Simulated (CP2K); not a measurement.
The system is SiO2.

```
Si O
1.0
     5.06339    0.00000    0.00000
     0.21527    5.05881    0.00000
    -2.63933   -2.52940    3.50342
Si O
2 4
Direct
  0.75000 0.25000 0.50000
  0.00000 0.00000 0.00000
  0.87500 0.02821 0.65321
  0.77821 0.12500 0.15321
  0.97179 0.62500 0.84679
  0.37500 0.22179 0.34679
```

The cell comes from a database or a generator and needn't be the stable form of this composition.

Base run:

- Program: CP2K 2026.2
- Functional: HLE16
- Potentials or basis: POTENTIAL_UZH Si GTH-PBE-q4, O GTH-PBE-q6; DZVP-MOLOPT-PBE-GTH basis
- Density cutoff: 11565 eV
- k mesh: 8 × 8 × 8
- Occupations: fermi-dirac, width 0.05 eV
- Spin: no spin polarisation

Its results: band gap on the k mesh 7.92 eV, direct; pressure -18.7 GPa; largest force 1.503 eV/Å.

Q: After a change of settings the same cell gave: band gap on the k mesh 6.79 eV, direct; pressure 5.3 GPa; largest force 0.320 eV/Å. Which change was it?
A. functional from HLE16 to RPBE
B. functional from HLE16 to SCAN
C. functional from HLE16 to LDA
D. functional from HLE16 to PBEsol

A: A.

Caveats: the potentials were made for another functional, which shifts forces and pressure; the basis of atomic orbitals isn't converged, which shifts pressures, moduli and gaps; the potentials were made for a functional far from this one (some runs).

Time and hardware: 7 timed runs behind this (inputs of 6 atoms) took 23 to 49 s of wall time each (median 27 s), on 2 MPI ranks of Arm Neoverse V2. Of these: LDA single point, 23 s; PBE single point, 24 s; PBEsol single point, 27 s; RPBE single point, 27 s; HLE16 single point, 28 s; SCAN single point, 49 s. This isn't a like-for-like benchmark. The hosts were shared, so the times are rough.
